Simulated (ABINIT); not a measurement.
A run of ABINIT 10.8.3 (patched build) is set up as follows.

File run.abi:

```
# Pseudopotentials
pp_dirpath "./"
pseudos "As.upf, Ga.upf"

# Structure
acell 3.9935904432 3.9935904432 6.58610919 Angstrom
rprim
     1.0000000000     0.0000000000     0.0000000000
    -0.5000000000     0.8660254038     0.0000000000
     0.0000000000     0.0000000000     1.0000000000
ntypat 2
znucl 33 31
natom 4
typat 1 1 2 2
xred
     0.6666666667     0.3333333333     0.8740159000
     0.3333333333     0.6666666667     0.3740159000
     0.6666666667     0.3333333333     0.4999841000
     0.3333333333     0.6666666667     0.9999841000

# Plane-wave basis
ecut 36.0

# k points
kptopt 1
ngkpt 6 6 3
nshiftk 1
shiftk 0.0 0.0 0.0

# Exchange and correlation
ixc 7

# Bands and occupations
nband 34
occopt 3
tsmear 0.00183747

# SCF cycle
nstep 100
tolvrs 1.0e-10

# Output
iomode 3
prtwf 0
prtden 0
prteig 0
prtebands 0
enunit 1
```

Potentials or basis: PseudoDojo NC SR LDA v0.4.1 standard.

Run with:

```console
$ abinit run.abi > log 2>&1
```

What does it give for the band gap on the k mesh?

0.23 eV, direct.

What does it give for the largest force?

0.004 eV/Å.

Forces in eV/Å, atoms in the order of the input:
```
As   0.000  0.000 -0.004
As   0.000  0.000 -0.004
Ga   0.000  0.000  0.004
Ga   0.000  0.000  0.004
```

 Expect the measured gap to be larger: semilocal functionals such as LDA lack the derivative discontinuity.

Timing: the LDA single point behind this (4 atoms in its input) needed 4 min of wall time on one thread of Intel Xeon at 2.7 GHz. The host was shared with other jobs, which can slow a run.
